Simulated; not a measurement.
Take a crystal in which Br has been replaced by I on all its sites, with the cell rescaled by a rough guess (in some cases also distorted within its space group) and nothing relaxed:

```xyz
2
Lattice="4.0812 0.0000 0.0000 0.0000 4.0812 0.0000 0.0000 0.0000 4.0812" Properties=species:S:1:pos:R:3 pbc="T T T"
Tl    0.0000    0.0000    0.0000
I     2.0406    2.0406    2.0406
```

All numbers below come from DFT PBE, scalar-relativistic, plane waves, PAW.

Settings: cutoff 420 eV, Γ-centred mesh 8×8×8 on the computed 2-atom cell, Gaussian smearing of 0.02 eV; no spin polarisation.

(1) What pressure does the cell carry?

(2) Is it a metal on this mesh?

(3) What is its energy against the elements in their standard states?

Spin-orbit coupling is left out, which matters for the bands of heavy elements.

## Answers

(1) The pressure is 3.5 GPa (positive in compression), so the cell would expand.

(2) No: the gap is 1.28 eV, the least direct gap 1.77 eV.

(3) -0.580 eV/atom at this unrelaxed geometry, with the elements in the same functional.

Timing: 3 timed runs behind this (inputs of 2 to 4 atoms) needed 2.2 to 13 s of wall time each, on one thread (processor not recorded). Among them: PBE single point, 2.2 s. The program was a development build.
